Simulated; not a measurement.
# NbH (I4/mmm): notebook

Aim: see how the results for NbH move with the level of theory and the settings. Levels: HSE(alpha, omega). Tasks: single point.

Program: an electronic-structure code. These are calculated values, not measurements. Logs are shortened: lines on timing, memory, paths and dates and some standing lists are left out, and cuts for length are marked.

### 1 The structure

It takes space group I4/mmm (No. 139, tetragonal). The conventional cell has a = 3.214 Å, b = 3.214 Å, c = 3.969 Å, α = 90.00°, β = 90.00°, γ = 90.00°. Nb (site symmetry 4/mmm) is surrounded by 6 H at 1.98 to 2.27 Å. Around H (site symmetry 4/mmm) lie 6 Nb at 1.98 to 2.27 Å.

The cell comes from a database or a generator and needn't be the stable form of this composition.

### 2 Single point, HSE(alpha, omega)

Contents of input.yaml:

```yaml
crystal:
  lattice:
    - [-1.606964, 1.606964, 1.984301]
    - [1.606964, -1.606964, 1.984301]
    - [1.606964, 1.606964, -1.984301]
  atoms:
    - { symbol: Nb, position: [0.0, 0.0, 0.0] }
    - { symbol: H, position: [0.5, 0.5, 0.0] }
kpoints:
  mp_grid: { grid: [6, 6, 6] }
scf:
  occupations: { method: fermi_dirac, width: 0.05 }
hamiltonian:
  xc: { preset: hse06, exx: { coeff: 0.05, omega: 0.2 } }
  pseudopotentials: { kind: all_electron, datasets: crystal }
output:
  forces: true
  stress: true
```

Potentials or basis: all-electron PAW datasets made for the crystal.

Launch:

```console
$ dft run input.yaml --threads 1 --pin off --max-ram 3072MiB --backend cpu --events-out ev --progress --plain --runs-dir out
```

Standard output:

```text
Warning: RAYON_NUM_THREADS=1 ignored (pool sized by the plan → 1); use --threads N
hamiltonian.pseudopotentials.datasets: crystal makes datasets for this crystal and solves the spheres of its atoms anew in each pass: cutoff 340.0 eV, the density's 1360.0 eV;, for an error of 0.50 meV an atom under PBE, 1.0 meV for the cell; an energy difference from a run of another recipe may be off by several times the error for the cell, under r2SCAN by more, where some 0.1 meV an atom stays at smaller errors; H in spheres of 0.704 Å, 1 of its electrons in bands; Nb in spheres of 1.275 Å, 13 of its electrons in bands
band count auto-derived: 12 (N_el = 14.0; filled up to band 7; 11 by the electrons, moments and atoms)
Engine: dft, aarch64-unknown-linux-gnu
Pseudopotentials: kind: all_electron
Pseudopotential: Nb, paw, valence charge 13, recommended cutoff 340 eV (normal), crystal/all_electron/pbe/scalar/gaussian/Nb, Koelling and Harmon's equation, gaussian nucleus
Pseudopotential: H, paw, valence charge 1, recommended cutoff 340 eV (normal), crystal/all_electron/pbe/scalar/gaussian/H, Koelling and Harmon's equation, gaussian nucleus
Functional definition: unnamed
  parameter a_1 = 0.05
  parameter omega_1 = 0.2/angstrom
  exchange = pbe_x + (-a_1)*pbe_x_sr(omega_1) + a_1*exact_x_sr(omega_1)
  correlation = pbe_c
Crystal: 2 atoms, lattice volume = 20.497 Å³
Basis set: ecut = 340 eV, 305 PW (Γ), exchange–correlation on 40×40×40 points (8 copies of the dense FFT grid, shifted against one another)
Bands: 12, of which v1, the nominal top of the filled ones, is band 7 counted from 1 (6 counted from 0)
Symmetry: 16 space group operations
Space group: I4/mmm (ITA 139), of the structure as read, at distance tolerance 2.7e-5 Å
k-points: 30 of 216
Non-local potential: Nb, projectors of the file, l = 0: 2, l = 1: 2, l = 2: 2
Non-local potential: H, projectors of the file, l = 0: 1, l = 1: 1
PAW form: soft (Blöchl's): semilocal exchange-correlation on the pseudo side does not see the compensation charge
PAW one-centre angular grid: Nb, 590 points (default); XC on its mesh's 1863 points in the sphere
PAW one-centre angular grid: H, 110 points (default); XC on its mesh's 2043 points in the sphere
Initial density: superposition of atomic densities (neutral atoms: chi_scale 0, normalization atom)
Initial wavefunctions: pseudopotential atomic-orbital guess
Functional: x = pbe(κ = 0.804, μ = 0.2195149727645171) + 0.05 (exact − pbe) at short range (hse, ω = 0.2 Å⁻¹), c = pbe(β = 0.06672455060314922)
iter 1 solved again at ethr=1.90e-2 eV; its pass at ethr=1.00e-1 eV (dr2=2.67e0 eV) is discarded
SCF iter   1: F=—  HF=-103962.809791 eV  |F-HF|=—  |Δ(HF+E_count)|=         —  Δρ=1.05e-1  dr2=2.72e0  ethr=1.90e-2  ⟨swp⟩=2.1  Hψ=1897  notcnv=0
preconditioner: auto → none  [metal: Δε(μ)=0.126 eV  Ē_g=9.289 eV  σ=0.050 eV  W_gap=0.45  n_scr=8 (ndim 8)  ℏωp=20.1 eV  f_vac=0.000  D(μ)=0.77/eV (n_scr^D=8)  sad-step TF]
SCF iter   2: F=—  HF=-103962.152336 eV  |F-HF|=—  |Δ(HF+E_count)|=   6.57e-1  Δρ=5.85e-2  dr2=8.62e-1  ethr=1.90e-2  ⟨swp⟩=2.0  Hψ=720  notcnv=0
iter 3 solved again at ethr=3.84e-4 eV; its pass at ethr=6.16e-3 eV (dr2=5.38e-2 eV) is discarded
SCF iter   3: F=—  HF=-103961.867539 eV  |F-HF|=—  |Δ(HF+E_count)|=   2.85e-1  Δρ=1.78e-2  dr2=5.45e-2  ethr=3.84e-4  ⟨swp⟩=2.1  Hψ=1770  notcnv=0  defer=2
SCF iter   4: F=—  HF=-103961.866175 eV  |F-HF|=—  |Δ(HF+E_count)|=   1.36e-3  Δρ=1.37e-3  dr2=1.99e-4  ethr=3.84e-4  ⟨swp⟩=3.0  Hψ=793  notcnv=0  defer=2
SCF iter   5: F=—  HF=-103961.867273 eV  |F-HF|=—  |Δ(HF+E_count)|=   1.10e-3  Δρ=7.13e-4  dr2=7.42e-5  ethr=1.42e-6  ⟨swp⟩=3.0  Hψ=826  notcnv=0  defer=1
SCF iter   6: F=—  HF=-103961.887782 eV  |F-HF|=—  |Δ(HF+E_count)|=         —  Δρ=2.62e-3  dr2=1.37e-3  ethr=5.30e-7  ⟨swp⟩=4.1  Hψ=1377  notcnv=0
SCF iter   7: F=—  HF=-103961.887225 eV  |F-HF|=—  |Δ(HF+E_count)|=   5.57e-4  Δρ=4.64e-4  dr2=1.77e-5  ethr=5.30e-7  ⟨swp⟩=3.8  Hψ=1061  notcnv=0
SCF iter   8: F=—  HF=-103961.887215 eV  |F-HF|=—  |Δ(HF+E_count)|=   9.80e-6  Δρ=7.36e-5  dr2=7.92e-7  ethr=1.27e-7  ⟨swp⟩=2.1  Hψ=582  notcnv=0  defer=2
SCF iter   9: F=—  HF=-103961.887221 eV  |F-HF|=—  |Δ(HF+E_count)|=   5.61e-6  Δρ=3.41e-5  dr2=8.24e-8  ethr=5.66e-9  ⟨swp⟩=3.0  Hψ=854  notcnv=0  defer=1
SCF iter  10: F=-103961.887221 eV  HF=-103961.887221 eV  |F-HF|=2.04e-10  |Δ(HF+E_count)|=   4.44e-7  Δρ=4.27e-6  dr2=1.10e-9  ethr=5.89e-10  ⟨swp⟩=2.9  Hψ=617  notcnv=0  defer=1
SCF 1 converged in 10 iterations: F = -103961.887218 eV  dr2 = 1.10e-9
  Residual-converged pass: ⟨swp⟩=3.1  Hψ=694  notcnv=0  max |occ|·‖R‖ = 5.2e-6 eV (tolerance 5.3e-6 eV)  dr2=1.13e-9  dr2_onsite=5.98e-10  max |Δocc| = 5.3e-6
hybrid outer 1: dexx = +1.389e-12 eV
1 of the run's printed levels, from 26.08 eV on, may lie off, as they stand: their residual norms reach 0.012 eV (residual_norms_ev in the JSON report holds each one's)
hybrid SCF converged: 1 outer / 10 inner (+0 warm-up), last move |dexx| = 1.39e-12 eV
Stability not checked: this state was not tested for a lower state beside it, because the functional holds exact exchange (a hybrid, or Hartree-Fock), whose exchange loop this test does not read (fock_operator; see scf.lower_state_search)
Free energy (F): -103961.887218 eV
Harris-Foulkes:  -103961.887218 eV  (|F-HF|=2.04e-10)
Internal energy: -103961.878238 eV  (E = F + TS)
E sigma→0 (E₀):  -103961.882728 eV
Entropy (-TS):   -0.008980 eV (-4.490 meV/atom)
Past the cutoff: the bands carry plane waves up to 1.75 times it, of which those up to 1.5 times it add -0.000179 eV an atom, each by itself; the spheres take 0.000157 eV an atom off the energy for waves past 1.75 times it
Past the cutoffs: a stress includes 0.0012 GPa for waves and charges beyond them, in addition to the slope of what the spheres take
In the spheres:  the bands' charges fall short by 1.1e-7 e at most (sound up to 1e-3)
Fermi energy:    18.648914 eV
--- Per-component energies (eV) ---
  E_band       = -60.069001
  E_kinetic    = 273.023053
  E_local      = -521.200332  (includes V_loc(G=0)·N_el)
  E_nonlocal   = 58.019051
  E_hartree    = 259.306117
  E_xc         = -113.774640
  E_vxc        = -148.021181  (∫ρ·V_xc dr)
  E_exx        = -7.650602  (= α·E_x^exact, valence–valence)
  E_paw        = -104485.887531  (= ΣΔE_a)
  E_vpaw       = -2138.588373  (= ΣTr[D̂ρ^β])
  E_ewald      = -1337.100240
  E_smearing   = -0.008980  (= −TS)
  E_closure    = 1913.386887  (closes the sum)
  Σ components = -103961.887218   (vs F -103961.887218, Δ=0.00e0)
  The terms above E_closure are by the made datasets' own strengths, without shells solved beside the bands.
--- Forces (eV/Å), atoms counted from 1 ---
  atom   1  Nb    -0.00000000    -0.00000000     0.00000000
  atom   2  H     -0.00000000    -0.00000000    -0.00000000
  max |Σ_I F_I| component: 5.49e-19 eV/Å
--- Stress (GPa, compression-positive) ---
       -0.588776       0.000000       0.000000
        0.000000      -0.588776      -0.000000
       -0.000000       0.000000      -7.531707
  P = ⅓ Tr σ = -2.9031 GPa (-29.031 kbar)
--- Band table (eV; the first three rows and the last of 30) ---
  k-point 0: bands = ["-37.1310", "-12.4450", "-12.3843", "-12.3843", "8.9346", "18.0435", "18.0435", "19.5517", "19.8256", "20.7803"]
  k-point 1: bands = ["-37.0877", "-12.6316", "-12.5408", "-12.4253", "9.7806", "17.2043", "18.5791", "18.9815", "19.9866", "20.7519"]
  k-point 2: bands = ["-37.0003", "-13.0875", "-12.7271", "-12.5070", "10.6638", "15.9211", "18.2449", "21.3218", "21.4705", "21.5738"]
  k-point 29: bands = ["-36.8912", "-13.3174", "-12.8710", "-12.8710", "10.4727", "15.0422", "22.5384", "22.6392", "23.1673", "23.1673"]
```

It took 2.7 min on 1 thread of Arm Neoverse V2, shared host; peak memory 0.75 GiB.

Results:

| Item | Value |
| --- | --- |
| Free energy | -103961.8872 eV |
| Pressure | -2.9 GPa |
| Band gap on the k mesh | none (metal or under the smearing width) |

Stress tensor (GPa, compression positive):
```
-0.59  0.00  0.00
 0.00 -0.59  0.00
 0.00  0.00 -7.53
```

Levels at points of the mesh, in eV from the Fermi level:
| k point | band 4 | band 5 | band 6 | band 7 | band 8 | band 9 | band 10 |
| --- | --- | --- | --- | --- | --- | --- | --- |
| (0.00, 0.00, 0.00) | -31.03 | -9.71 | -0.61 | -0.61 | 0.90 | 1.18 | 2.13 |
| (0.00, 0.00, -0.50) | -31.20 | -8.16 | -3.25 | 1.40 | 3.41 | 3.94 | 5.00 |
| (0.00, -0.50, 0.00) | -31.10 | -4.92 | -4.36 | -1.48 | 0.18 | 3.46 | 4.48 |
| (-0.50, -0.50, -0.50) | -31.52 | -8.18 | -3.61 | 3.89 | 3.99 | 4.52 | 4.52 |

Caveat: the k mesh is coarse (spacing up to 0.46 Å⁻¹), so the values aren't converged, least of all with exact exchange; the k mesh is thin for a metal, which can move the energy by tens of meV per atom; the program warned that the printed levels may be off, so bands, gaps and densities of states are rough.

### 3 Single point, HSE(alpha, omega)

Edit input.yaml of step 2 so:

```diff
@@ -13,3 +13,3 @@
 hamiltonian:
-  xc: { preset: hse06, exx: { coeff: 0.05, omega: 0.2 } }
+  xc: { preset: hse06, exx: { coeff: 0.1, omega: 0.2 } }
   pseudopotentials: { kind: all_electron, datasets: crystal }
```

Potentials or basis: all-electron PAW datasets made for the crystal.

Launch:

```console
$ dft run input.yaml --threads 1 --pin off --max-ram 3072MiB --backend cpu --events-out ev --progress --plain --runs-dir out
```

It took 2.8 min on 1 thread of Arm Neoverse V2, shared host; peak memory 0.76 GiB.

Results (log left out):

```
Free energy            : -103961.9150 eV
Pressure               : -3.9 GPa
Band gap on the k mesh : none (metal or under the smearing width)
```

Stress tensor (GPa, compression positive):
```
-1.20  0.00  0.00
 0.00 -1.20  0.00
 0.00  0.00 -9.19
```

Levels at points of the mesh, in eV from the Fermi level:
```csv
k point,band 5,band 6,band 7,band 8,band 9,band 10
"(0.00, 0.00, 0.00)",-10.00,-0.66,-0.66,0.98,1.26,2.28
"(0.00, 0.00, -0.50)",-8.39,-3.41,1.33,3.58,4.07,5.12
"(0.00, -0.50, 0.00)",-5.10,-4.53,-1.55,0.28,3.60,4.61
"(-0.50, -0.50, -0.50)",-8.39,-3.75,3.94,4.14,4.63,4.63
```

Caveat: the k mesh is coarse (spacing up to 0.46 Å⁻¹), so the values aren't converged, least of all with exact exchange; the k mesh is thin for a metal, which can move the energy by tens of meV per atom; the program warned that the printed levels may be off, so bands, gaps and densities of states are rough.

### 4 Single point, HSE(alpha, omega)

Edit input.yaml of step 3 so:

```diff
@@ -13,3 +13,3 @@
 hamiltonian:
-  xc: { preset: hse06, exx: { coeff: 0.1, omega: 0.2 } }
+  xc: { preset: hse06, exx: { coeff: 0.15, omega: 0.2 } }
   pseudopotentials: { kind: all_electron, datasets: crystal }
```

Potentials or basis: all-electron PAW datasets made for the crystal.

Launch:

```console
$ dft run input.yaml --threads 1 --pin off --max-ram 3072MiB --backend cpu --events-out ev --progress --plain --runs-dir out
```

Standard output:

```text
Warning: RAYON_NUM_THREADS=1 ignored (pool sized by the plan → 1); use --threads N
hamiltonian.pseudopotentials.datasets: crystal makes datasets for this crystal and solves the spheres of its atoms anew in each pass: cutoff 340.0 eV, the density's 1360.0 eV;, for an error of 0.50 meV an atom under PBE, 1.0 meV for the cell; an energy difference from a run of another recipe may be off by several times the error for the cell, under r2SCAN by more, where some 0.1 meV an atom stays at smaller errors; H in spheres of 0.704 Å, 1 of its electrons in bands; Nb in spheres of 1.275 Å, 13 of its electrons in bands
band count auto-derived: 12 (N_el = 14.0; filled up to band 7; 11 by the electrons, moments and atoms)
[... 5 set-up lines as earlier in the session ...]
  parameter a_1 = 0.15
[... 3 set-up lines as earlier in the session ...]
[... 52 lines left out ...]
  E_exx        = -22.952206  (= α·E_x^exact, valence–valence)
  E_paw        = -104460.347435  (= ΣΔE_a)
  E_vpaw       = -2110.713526  (= ΣTr[D̂ρ^β])
  E_ewald      = -1337.100240
  E_smearing   = -0.007384  (= −TS)
  E_closure    = 1894.603560  (closes the sum)
  Σ components = -103961.950448   (vs F -103961.950448, Δ=0.00e0)
  The terms above E_closure are by the made datasets' own strengths, without shells solved beside the bands.
--- Forces (eV/Å), atoms counted from 1 ---
  atom   1  Nb     0.00000000    -0.00000000     0.00000000
  atom   2  H      0.00000000     0.00000000    -0.00000000
  max |Σ_I F_I| component: 3.47e-18 eV/Å
--- Stress (GPa, compression-positive) ---
       -1.874552      -0.000000      -0.000000
       -0.000000      -1.874552      -0.000000
       -0.000000      -0.000000     -10.641511
  P = ⅓ Tr σ = -4.7969 GPa (-47.969 kbar)
--- Band table (eV; the first three rows and the last of 30) ---
  k-point 0: bands = ["-38.7197", "-13.4307", "-13.3857", "-13.3857", "8.3664", "17.9390", "17.9390", "19.7185", "20.0126", "21.0954"]
  k-point 1: bands = ["-38.6738", "-13.6490", "-13.5316", "-13.4269", "9.2552", "17.0338", "18.6504", "18.9591", "20.1576", "21.0344"]
  k-point 2: bands = ["-38.5813", "-14.1346", "-13.7258", "-13.5094", "10.2147", "15.6543", "18.1529", "21.5318", "21.6025", "21.9001"]
  k-point 29: bands = ["-38.4654", "-14.3512", "-13.8964", "-13.8964", "10.0671", "14.7718", "22.6466", "22.9611", "23.3918", "23.3918"]
```

Wall time 3.3 min (1 thread of Arm Neoverse V2, shared host); peak memory 0.78 GiB.

Results:

```yaml
Free_energy: -103961.9504 eV
Pressure: -4.8 GPa
Band_gap_on_the_k_mesh: none (metal or under the smearing width)
```

Caveat: the k mesh is coarse (spacing up to 0.46 Å⁻¹), so the values aren't converged, least of all with exact exchange; the k mesh is thin for a metal, which can move the energy by tens of meV per atom; the program warned that the printed levels may be off, so bands, gaps and densities of states are rough.

### 5 Single point, HSE(alpha, omega)

Edit input.yaml of step 4 so:

```diff
@@ -13,3 +13,3 @@
 hamiltonian:
-  xc: { preset: hse06, exx: { coeff: 0.15, omega: 0.2 } }
+  xc: { preset: hse06, exx: { coeff: 0.2, omega: 0.2 } }
   pseudopotentials: { kind: all_electron, datasets: crystal }
```

Launch:

```console
$ dft run input.yaml --threads 1 --pin off --max-ram 3072MiB --backend cpu --events-out ev --progress --plain --runs-dir out
```

Wall time 3.6 min (1 thread of Arm Neoverse V2, shared host); peak memory 0.79 GiB.

It converged, with:

| Item | Value |
| --- | --- |
| Free energy | -103961.9931 eV |
| Pressure | -5.7 GPa |
| Band gap on the k mesh | none (metal or under the smearing width) |

Stress tensor (GPa, compression positive):
```
 -2.66   0.00   0.00
  0.00  -2.66   0.00
  0.00   0.00 -11.81
```

Levels at points of the mesh, in eV from the Fermi level:
```tsv
k point	band 5	band 6	band 7	band 8	band 9	band 10
(0.00, 0.00, 0.00)	-10.61	-0.81	-0.81	1.11	1.42	2.56
(0.00, 0.00, -0.50)	-8.86	-3.76	1.17	3.91	4.31	5.32
(0.00, -0.50, 0.00)	-5.50	-4.91	-1.71	0.45	3.86	4.86
(-0.50, -0.50, -0.50)	-8.83	-4.06	4.00	4.43	4.81	4.81
```

Caveat: the k mesh is coarse (spacing up to 0.46 Å⁻¹), so the values aren't converged, least of all with exact exchange; the k mesh is thin for a metal, which can move the energy by tens of meV per atom; the program warned that the printed levels may be off, so bands, gaps and densities of states are rough.

### 6 Summary

```tsv
share of exact exchange	gap on the mesh (eV)	pressure (GPa)
0.05	none	-2.9
0.1	none	-3.9
0.15	none	-4.8
0.2	none	-5.7
```

Alike in all rows: task single point; level HSE(alpha, omega); potentials or basis all-electron PAW datasets made for the crystal; no spin polarisation; cell as given; k mesh 6 × 6 × 6; cutoff (eV) 340; smearing fermi-dirac 0.05 eV; the mesh is coarse, so values aren't converged.

Caveats: all runs use coarse meshes; the k mesh is thin for a metal, which can move the energy by tens of meV per atom; the program warned that the printed levels may be off, so bands, gaps and densities of states are rough.

Compare energies only between runs with the same functional and basis.
